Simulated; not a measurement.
## TiMo: the effect of functional

TiMo:

```
CELL_PARAMETERS angstrom
1.59357 -2.36042 0.00000
1.59357 2.36042 0.00000
0.00000 0.00000 4.25072
ATOMIC_POSITIONS crystal
Mo 0.00000 0.00000 0.00000
Ti 0.50000 0.50000 0.50000
```

The cell comes from a database or a generator and needn't be the stable form of this composition.

Alike in all runs:

```yaml
Program: an electronic-structure code
Task: band structure
Potentials_or_basis: built-in PAW
k_mesh: 6 × 6 × 4
Occupations: fermi-dirac, width 0.05 eV
Spin: no spin polarisation
```

```tsv
functional	cutoff	pressure (GPa)
LDA	420 eV (not typed: the program's choice for these potentials)	-11.4
PBEsol	420 eV (not typed: the program's choice for these potentials)	?
r2SCAN	500 eV (not typed: the program's choice for these potentials)	-1.9
```

Q: What does the run with functional PBEsol give?

A: Pressure -6.5 GPa.

Caveats: all runs use coarse meshes; the PAW data sets come from PBE, with cores solved anew for the run's functional, which leaves a small shift of forces and pressure.

Wall times with 2 atoms in the input: PBEsol band structure, 1.9 s; LDA band structure, 2.5 s; r2SCAN band structure, 3.6 s. They ran on 2 threads of Arm Neoverse V2. Each time covers all that its run computed. The hosts were shared, and the program was a development build.
